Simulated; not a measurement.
# TaRu: one crystal by all-electron and frozen-core methods

Does the method matter for TaRu? The same cell, functional and mesh are run with full-potential LAPW, PAW with frozen cores and datasets made for this crystal.

Computed with an electronic-structure code (DFT PBE, scalar-relativistic, unless a step's input says otherwise).

**1. The structure to begin with**

It takes space group P4/mmm (No. 123, tetragonal). The conventional cell has a = 3.053 Å, b = 3.053 Å, c = 3.389 Å, α = 90.00°, β = 90.00°, γ = 90.00°. Ta (site symmetry 4/mmm) is surrounded by 8 Ru at 2.74 Å and 4 Ta at 3.05 Å. Around Ru (site symmetry 4/mmm) lie 8 Ta at 2.74 Å and 4 Ru at 3.05 Å.

As a file:

```
CELL_PARAMETERS angstrom
3.05300 0.00000 0.00000
0.00000 3.05300 0.00000
0.00000 0.00000 3.38900
ATOMIC_POSITIONS crystal
Ta 0.50000 0.50000 0.50000
Ru 0.00000 0.00000 0.00000
```

Structure: COD 1523017, as refined from experiment and not relaxed.

Atoms are numbered in the order of the input: Ta1, Ru2.

**2. Full-potential LAPW**

The input, input.yaml:

```yaml
crystal:
  lattice:
    - [3.053, 0.0, 0.0]
    - [0.0, 3.053, 0.0]
    - [0.0, 0.0, 3.389]
  atoms:
    - { symbol: Ta, position: [0.5, 0.5, 0.5] }
    - { symbol: Ru, position: [0.0, 0.0, 0.0] }
kpoints:
  mp_grid: { grid: [13, 13, 12] }
  band_path:
    path:
      - [0.0, 0.0, 0.0]
      - [0.0, 0.5, 0.0]
      - [0.5, 0.5, 0.0]
      - [0.0, 0.0, 0.0]
      - [0.0, 0.0, 0.5]
      - [0.0, 0.5, 0.5]
      - [0.5, 0.5, 0.5]
      - [0.0, 0.0, 0.5]
      - [0.0, 0.5, 0.0]
    npoints: 8
scf:
  occupations: { method: fermi_dirac, width: 0.08 }
hamiltonian:
  xc: pbe
  pseudopotentials: { kind: all_electron, lapw: { basis_error: 0.00025 } }
output:
  forces: true
  stress: true
  eigenvalues: true
  populations: true
  dos: { projected: true, de: 0.2, e_range: [-14, 8] }
```

Log:

```text
Ta: projections on atomic orbitals take those of the free atom 1s2 2s2 2p6 3s2 3p6 3d10 4s2 4p6 4d10 4f14 5s2 5p6 5d3 6s2, of charge +0.00 (hamiltonian.pseudopotentials.projection_atoms)
Ru: projections on atomic orbitals take those of the free atom 1s2 2s2 2p6 3s2 3p6 3d10 4s2 4p6 4d7 5s1, of charge +0.00 (hamiltonian.pseudopotentials.projection_atoms)
LAPW: plane waves up to 9.121 Å⁻¹, error target 2.5e-4 eV per atom; small_component_spin mean_spin; Ru in spheres of 1.336 Å, 32 of its electrons in bands, Dirac shells []; Ta in spheres of 1.409 Å, 43 of its electrons in bands, Dirac shells []
Engine: dft
Pseudopotentials: kind: all_electron
Pseudopotential: Ta, LAPW, valence charge 43, Koelling and Harmon's equation, gaussian nucleus
Pseudopotential: Ru, LAPW, valence charge 32, Koelling and Harmon's equation, gaussian nucleus
Functional definition: PBE
  parameter kappa = 0.804
  parameter beta = 0.06672455060314922
  exchange = pbe_x(kappa = kappa, mu = beta*pi^2/3)
  correlation = pbe_c(beta = beta)
Crystal: 2 atoms, lattice volume = 31.588 Å³
Basis set: ecut = 316.9751180006774 eV, 397 PW (Γ), exchange–correlation at level 2
Bands: 45, of which v1, the nominal top of the filled ones, is band 38 counted from 1 (37 counted from 0)
Symmetry: 16 space group operations
Space group: P4/mmm (ITA 123), of the structure as read, at distance tolerance 3.2e-5 Å
k-points: 196 of 2028
Non-local potential: Ta, projectors of the file, none
Non-local potential: Ru, projectors of the file, none
Initial density: superposition of atomic densities (chi_scale 0.1, normalization cell, long waves kept (reshape's long-wave potential 0.00 eV rms))
Initial wavefunctions: plane waves of lowest kinetic energy (no species holds an atomic orbital)
Functional: x = pbe(κ = 0.804, μ = 0.2195149727645171), c = pbe(β = 0.06672455060314922)
iter 1 solved again at ethr=1.35e-3 eV; its pass at ethr=1.00e-1 eV (dr2=1.01e0 eV) is discarded
SCF iter   1: F=—  HF=-547865.839528 eV  |F-HF|=—  |Δ(HF+E_count)|=         —  Δρ=5.57e-2  dr2=1.01e0  ethr=1.35e-3  ⟨swp⟩=2.0  Hψ=52763  notcnv=0
preconditioner: auto → Kerker (q_TF=auto, 3.151 Å⁻¹)  [metal: Δε(μ)=0.005 eV  Ē_g=21.057 eV  σ=0.080 eV  W_gap=0.02  n_scr=18 (ndim 8)  ℏωp=38.0 eV  f_vac=0.000  D(μ)=2.10/eV (n_scr^D=26)]
SCF iter   2: F=—  HF=-547866.098935 eV  |F-HF|=—  |Δ(HF+E_count)|=   2.59e-1  Δρ=7.51e-2  dr2=3.41e0  ethr=1.35e-3  ⟨swp⟩=2.4  Hψ=26346  notcnv=0
SCF iter   3: F=—  HF=-547864.995588 eV  |F-HF|=—  |Δ(HF+E_count)|=    1.10e0  Δρ=2.38e-2  dr2=2.60e-1  ethr=1.35e-3  ⟨swp⟩=2.0  Hψ=24297  notcnv=0
SCF iter   4: F=—  HF=-547864.925302 eV  |F-HF|=—  |Δ(HF+E_count)|=   7.03e-2  Δρ=7.89e-3  dr2=2.91e-2  ethr=3.46e-4  ⟨swp⟩=2.0  Hψ=25352  notcnv=0
SCF iter   5: F=—  HF=-547864.915414 eV  |F-HF|=—  |Δ(HF+E_count)|=         —  Δρ=5.24e-3  dr2=8.55e-3  ethr=3.88e-5  ⟨swp⟩=2.0  Hψ=26155  notcnv=0
the basis was enlarged: its passes take 897.4 KiB over the memory plan, 1 of 1 planned eigensolver slots
SCF iter   6: F=—  HF=-547864.918859 eV  |F-HF|=—  |Δ(HF+E_count)|=   3.45e-3  Δρ=3.46e-3  dr2=4.15e-3  ethr=1.14e-5  ⟨swp⟩=2.0  Hψ=26151  notcnv=0
SCF iter   7: F=—  HF=-547864.916919 eV  |F-HF|=—  |Δ(HF+E_count)|=   1.94e-3  Δρ=1.92e-3  dr2=1.83e-3  ethr=5.53e-6  ⟨swp⟩=2.0  Hψ=26149  notcnv=0
iter 8 solved again at ethr=6.52e-8 eV; its pass at ethr=2.43e-6 eV (dr2=4.89e-5 eV) is discarded
SCF iter   8: F=—  HF=-547864.916297 eV  |F-HF|=—  |Δ(HF+E_count)|=   6.22e-4  Δρ=4.46e-4  dr2=4.89e-5  ethr=6.52e-8  ⟨swp⟩=2.0  Hψ=44233  notcnv=0
SCF iter   9: F=—  HF=-547864.916285 eV  |F-HF|=—  |Δ(HF+E_count)|=   1.16e-5  Δρ=1.45e-4  dr2=4.79e-6  ethr=6.51e-8  ⟨swp⟩=2.0  Hψ=26151  notcnv=0
SCF iter  10: F=—  HF=-547864.916287 eV  |F-HF|=—  |Δ(HF+E_count)|=   2.22e-6  Δρ=1.11e-4  dr2=7.70e-6  ethr=6.39e-9  ⟨swp⟩=2.0  Hψ=26151  notcnv=0
SCF iter  11: F=—  HF=-547864.916286 eV  |F-HF|=—  |Δ(HF+E_count)|=   1.71e-6  Δρ=2.61e-5  dr2=4.09e-7  ethr=6.39e-9  ⟨swp⟩=2.0  Hψ=26151  notcnv=0
SCF iter  12: F=-547864.916286 eV  HF=-547864.916286 eV  |F-HF|=4.74e-8  |Δ(HF+E_count)|=   4.70e-8  Δρ=9.37e-6  dr2=4.60e-8  ethr=5.46e-10  ⟨swp⟩=2.0  Hψ=26151  notcnv=0
SCF 1 converged in 12 iterations: F = -547864.916286 eV  dr2 = 4.60e-8
NSCF: frozen V_eff on 65 k-points
SCF converged after 12 iterations
Free energy (F): -547864.916286 eV
Harris-Foulkes:  -547864.916286 eV  (|F-HF|=4.74e-8)
Internal energy: -547864.873419 eV  (E = F + TS)
E sigma→0 (E₀):  -547864.894852 eV
Entropy (-TS):   -0.042867 eV (-21.433 meV/atom)
Fermi energy:    25.934782 eV
--- Per-component energies (eV) ---
  E_band       = -9038.063639
  E_kinetic    = 602149.638774
  E_xc         = -12265.401878
  E_electrostatic = -1137749.110314  (all electrons and nuclei)
  E_smearing   = -0.042867  (= −TS)
  E_closure    = 0.000000  (closes the sum)
  E_atoms      = -547845.313447  (free atoms, spherical and without spin; not in F)
  Σ components = -547864.916286   (vs F -547864.916286, Δ=0.00e0)
  Basis errors (estimates in eV, not in F): energy 6.2e-5 per atom: plane waves 5.2e-5 (2.7e-5 summed), levels above the bands 1.0e-56, relativity 1.5e-8, radial functions 1.0e-5, core shells 3.7e-8; eigenvalues (radial functions only) 9.1e-7; not estimated: angular momenta, meshes, grids; target (lapw.basis_error) 2.5e-4; muffin-tin radii Ru 1.336 Å, Ta 1.409 Å
--- Forces (eV/Å), atoms counted from 1 ---
  atom   1  Ta     0.00000000     0.00000000     0.00000000
  atom   2  Ru    -0.00000000     0.00000000     0.00000000
  max |Σ_I F_I| component: 1.19e-29 eV/Å
--- Stress (GPa, compression-positive) ---
        2.967448       0.000000       0.000000
        0.000000       2.967448       0.000000
        0.000000       0.000000       4.121024
  P = ⅓ Tr σ = 3.3520 GPa (33.520 kbar)
--- Band table (eV; the first three rows and the last of 196) ---
  k-point 0: bands = ["-417.7442", "-417.7294", "-417.7294", "-369.8340", "-369.8340", "-369.8335", "-243.8122", "-243.8112", "-243.7848", "-243.7848", "-243.7640", "-191.3998", "-191.3916", "-191.3899", "-191.3814", "-191.3814", "-47.0042", "-42.4602", "-17.0034", "-16.9633", "-16.9633", "-8.8902", "-8.7544", "-8.7544", "5.7215", "5.7225", "5.7225", "5.7298", "5.7379", "5.7379", "5.7398", "17.2714", "20.0843", "20.3026", "23.5701", "23.5701", "24.4172", "26.3835", "27.7266", "30.2666", "30.3714", "30.3714", "32.4219", "35.2333", "35.2333"]
  k-point 1: bands = ["-417.7442", "-417.7294", "-417.7294", "-369.8340", "-369.8340", "-369.8335", "-243.8122", "-243.8112", "-243.7848", "-243.7848", "-243.7640", "-191.3998", "-191.3916", "-191.3899", "-191.3814", "-191.3814", "-47.0039", "-42.4601", "-17.0057", "-16.9625", "-16.9625", "-8.9037", "-8.7551", "-8.7551", "5.7207", "5.7226", "5.7226", "5.7295", "5.7380", "5.7380", "5.7396", "17.4063", "20.1769", "20.3696", "23.5903", "23.5903", "24.4542", "26.2220", "27.7077", "29.9853", "29.9853", "30.1870", "32.0297", "35.7679", "35.7679"]
  k-point 2: bands = ["-417.7442", "-417.7294", "-417.7294", "-369.8340", "-369.8340", "-369.8335", "-243.8122", "-243.8112", "-243.7848", "-243.7848", "-243.7640", "-191.3998", "-191.3916", "-191.3899", "-191.3814", "-191.3814", "-47.0029", "-42.4600", "-17.0118", "-16.9603", "-16.9603", "-8.9403", "-8.7572", "-8.7572", "5.7184", "5.7229", "5.7229", "5.7287", "5.7385", "5.7385", "5.7391", "17.7990", "20.4341", "20.5680", "23.6529", "23.6529", "24.5595", "25.7770", "27.6173", "29.1528", "29.1528", "29.9671", "31.1061", "37.0410", "37.0410"]
  k-point 195: bands = ["-417.7442", "-417.7294", "-417.7294", "-369.8340", "-369.8340", "-369.8335", "-243.8122", "-243.8112", "-243.7848", "-243.7848", "-243.7640", "-191.3998", "-191.3916", "-191.3899", "-191.3814", "-191.3814", "-46.9762", "-42.4155", "-17.0942", "-17.0935", "-17.0105", "-9.1558", "-9.1544", "-8.9960", "5.7175", "5.7176", "5.7240", "5.7288", "5.7341", "5.7342", "5.7512", "22.0719", "22.3545", "22.5086", "22.8836", "23.3326", "23.3476", "25.5790", "26.2799", "29.6745", "30.8953", "33.6641", "34.1157", "35.7032", "35.8931"]
--- Löwdin populations: 2 sites ---
  site symbol       q [e]
     0     Ta     72.7126
     1     Ru     44.0828
  spilling = 0.001749 (of n_electrons = 117.000000)
```

Wall time 2.1 min (1 thread, shared host).

This run gives: pressure 3.35 GPa; no gap.

At the corners of the path (eV, zero at the Fermi level):

| point | band 35 | band 36 | band 37 | band 38 | band 39 | band 40 | band 41 |
| --- | --- | --- | --- | --- | --- | --- | --- |
| Γ | -2.36 | -2.36 | -1.52 | 0.45 | 1.79 | 4.33 | 4.44 |
| X | -2.59 | -2.05 | -2.00 | -1.21 | -0.66 | 0.49 | 1.67 |
| M | -4.55 | 0.27 | 1.14 | 1.35 | 1.35 | 2.96 | 4.65 |
| Γ | -2.36 | -2.36 | -1.52 | 0.45 | 1.79 | 4.33 | 4.44 |
| Z | -2.52 | -1.82 | -1.82 | -0.85 | 0.06 | 0.81 | 0.81 |
| R | -3.44 | -0.83 | 0.54 | 0.56 | 0.63 | 1.09 | 4.26 |
| A | -3.21 | -2.56 | -2.56 | -0.34 | 0.30 | 3.77 | 5.16 |
| Z | -2.52 | -1.82 | -1.82 | -0.85 | 0.06 | 0.81 | 0.81 |
| X | -2.59 | -2.05 | -2.00 | -1.21 | -0.66 | 0.49 | 1.67 |

States per cell in windows of 1 eV (zero at the Fermi level; grid of 0.20 eV, so sharp peaks spill over the borders):

| from | to | total | Ru 4d | Ta 5d |
| --- | --- | --- | --- | --- |
| -9 | -8 | 0.03 | 0.00 | 0.00 |
| -8 | -7 | 0.14 | 0.00 | 0.00 |
| -7 | -6 | 0.30 | 0.02 | 0.02 |
| -6 | -5 | 1.50 | 0.60 | 0.42 |
| -5 | -4 | 2.38 | 1.29 | 0.82 |
| -4 | -3 | 2.78 | 1.87 | 0.81 |
| -3 | -2 | 3.10 | 2.04 | 0.80 |
| -2 | -1 | 1.55 | 0.92 | 0.40 |
| -1 | 0 | 0.97 | 0.45 | 0.39 |
| 0 | 1 | 2.46 | 0.99 | 1.31 |
| 1 | 2 | 2.52 | 0.81 | 1.47 |
| 2 | 3 | 1.22 | 0.25 | 0.83 |
| 3 | 4 | 1.61 | 0.29 | 1.17 |
| 4 | 5 | 1.19 | 0.23 | 0.78 |

**3. PAW with frozen cores**

Changes to input.yaml since step 2:

```diff
@@ -26,3 +26,3 @@
   xc: pbe
-  pseudopotentials: { kind: all_electron, lapw: { basis_error: 0.00025 } }
+  pseudopotentials: { kind: paw }
 output:
@@ -31,3 +31,5 @@
   eigenvalues: true
+  efg: { contact_densities: true }
   populations: true
+  bader: true
   dos: { projected: true, de: 0.2, e_range: [-14, 8] }
```

Log, cut to the lines that bear on the results:

```text
Ru, Ta: output.efg is read without spin–orbit coupling, which moves field gradients at and beside such atoms by some per cent and up to a factor of two; PAW files take it under magnetization.noncollinear and magnetization.spin_orbit
[...]
Pseudopotentials: kind: paw
Pseudopotential: Ta, paw, valence charge 13, recommended cutoff 420 eV (normal)
Pseudopotential: Ru, paw, valence charge 16, recommended cutoff 420 eV (normal)
Functional definition: PBE
[...]
Crystal: 2 atoms, lattice volume = 31.588 Å³
Basis set: ecut = 420 eV, 643 PW (Γ), exchange–correlation on 48×48×48 points (8 copies of the dense FFT grid, shifted against one another)
Bands: 19, of which v1, the nominal top of the filled ones, is band 15 counted from 1 (14 counted from 0)
Symmetry: 16 space group operations
Space group: P4/mmm (ITA 123), of the structure as read, at distance tolerance 3.2e-5 Å
k-points: 196 of 2028
[...]
  atom   1  Ta V_zz =    +1.442938   η = 0.0000   by run symmetry: allowed
            electrostatic potential = -14501.435028 V   contact ρ = 8154577.394766 e/Å³
  atom   2  Ru V_zz =    +1.820128   η = 0.0000   by run symmetry: allowed
            electrostatic potential = -6805.694865 V   contact ρ = 719496.637720 e/Å³
--- Band table (eV; the first three rows and the last of 196) ---
  k-point 0: bands = ["-51.4837", "-46.9342", "-21.4837", "-21.4437", "-21.4437", "-13.3636", "-13.2267", "-13.2267", "12.7949", "15.6045", "15.8229", "19.0914", "19.0914", "19.9388", "21.9042", "23.2473", "25.7878", "25.8925", "25.8925"]
[...]
--- Löwdin populations: 2 sites ---
  site symbol       q [e]
     0     Ta     12.6772
     1     Ru     16.1060
  spilling = 0.007476 (of n_electrons = 29.000000)
--- Bader charges: 2 sites ---
  site symbol  charge [e]  shift [e]
     0     Ta      1.0989     0.0014
     1     Ru     -1.0989     0.0014
  estimated error of the sums over rays = 6.8e-4 e
```

Wall time 23 s (1 thread, shared host).

In short: pressure 3.26 GPa; no gap; Vzz Ta1 1.44 (η = 0.00), Ru2 1.82 (η = 0.00) (10²¹ V/m²).

| atom | Bader charge (e) | basin volume (Å³) |
| --- | --- | --- |
| Ta1 | +1.10 | 13.80 |
| Ru2 | -1.10 | 17.79 |

**4. Datasets made for this crystal**

Changes to input.yaml since step 3:

```diff
@@ -26,3 +26,3 @@
   xc: pbe
-  pseudopotentials: { kind: paw }
+  pseudopotentials: { kind: all_electron, datasets: crystal }
 output:
@@ -32,4 +32 @@
   efg: { contact_densities: true }
-  populations: true
-  bader: true
-  dos: { projected: true, de: 0.2, e_range: [-14, 8] }
```

Log, cut to the lines that bear on the results:

```text
[...]
band count auto-derived: 21 (N_el = 29.0; filled up to band 15; 19 by the electrons, moments and atoms)
Ru, Ta: output.efg is read without spin–orbit coupling, which moves field gradients at and beside such atoms by some per cent and up to a factor of two; PAW files take it under magnetization.noncollinear and magnetization.spin_orbit
[...]
Pseudopotentials: kind: all_electron
Pseudopotential: Ta, paw, valence charge 27, recommended cutoff 260 eV (normal), Koelling and Harmon's equation, gaussian nucleus
Pseudopotential: Ru, paw, valence charge 16, recommended cutoff 260 eV (normal), Koelling and Harmon's equation, gaussian nucleus
Functional definition: PBE
[...]
Crystal: 2 atoms, lattice volume = 31.588 Å³
Basis set: ecut = 260 eV, 281 PW (Γ), exchange–correlation on 36×36×36 points (8 copies of the dense FFT grid, shifted against one another)
[...]
--- Stress (GPa, compression-positive) ---
        2.967845       0.000000       0.000000
        0.000000       2.967845       0.000000
        0.000000       0.000000       4.121740
  P = ⅓ Tr σ = 3.3525 GPa (33.525 kbar)
  It holds what live shells' own plane waves past their cutoff add
--- PAW observables at the nuclei: V_zz in 10²¹ V/m², potentials from the cell's mean, atoms counted from 1 ---
  atom   1  Ta V_zz =    +1.354531   η = 0.0000   by run symmetry: allowed
            electrostatic potential = -14501.356775 V   contact ρ = 8150717.420393 e/Å³
  atom   2  Ru V_zz =    +1.935676   η = 0.0000   by run symmetry: allowed
            electrostatic potential = -6805.846741 V   contact ρ = 719531.838609 e/Å³
--- Band table (eV; the first three rows and the last of 196) ---
  k-point 0: bands = ["-47.0041", "-42.4604", "-17.0034", "-16.9631", "-16.9631", "-8.8904", "-8.7545", "-8.7545", "17.2715", "20.0843", "20.3027", "23.5701", "23.5701", "24.4174", "26.3835", "27.7266", "30.2665", "30.3712", "30.3712"]
[...]
```

Run time: 59 s. Hardware: 1 thread, shared host.

Read from it: pressure 3.35 GPa; no gap; Vzz Ta1 1.35 (η = 0.00), Ru2 1.94 (η = 0.00) (10²¹ V/m²).

| atom | contact density (e/Å³) |
| --- | --- |
| Ta1 | 8150717 |
| Ru2 | 719531.8 |

**5. Comparison**

```
          method  pressure (GPa)  Vzz Ta1 (10²¹ V/m²)  Vzz Ru2 (10²¹ V/m²)  SCF cycles, all passes
            LAPW            3.35                    –                    –                      12
             PAW            3.26                 1.44                 1.82                       6
crystal datasets            3.35                 1.35                 1.94                       9
```

**6. Outcome**

| quantity | value |
| --- | --- |
| pressure | LAPW 3.35, PAW 3.26, crystal datasets 3.35 GPa |
| gap (LAPW) | none |
| Bader charges (PAW) | Ta1 +1.10, Ru2 -1.10 e |

What this shows: At this geometry the cell is under compression of 3.4 GPa, so it would expand if let go. The count of 75 electrons in bands leaves a band partly filled, so there is no gap. Within 0.3 eV of the Fermi level the largest projected share is Ta 5d (53 %). The projection holds only the free atom's occupied shells (Ta 6s, Ta 5d, Ru 5s, Ru 4d in this range). The field gradient at Ru2, the largest by crystal datasets, is 1.82 by PAW and 1.94 by crystal datasets (10²¹ V/m²); frozen cores can miss part of the core's response. Spin–orbit coupling is left out, which moves gradients at and beside heavy atoms by some per cent and at worst by a factor of two. In pressure, PAW differs from LAPW by -0.09 GPa. LAPW took about 5 times as long as PAW (2.1 min against 23 s, on a shared host and with the outputs that each input asks for). Spin-orbit coupling is left out, though the cell holds Ta; in elements this heavy it can shift bands and gaps by tenths of an eV.
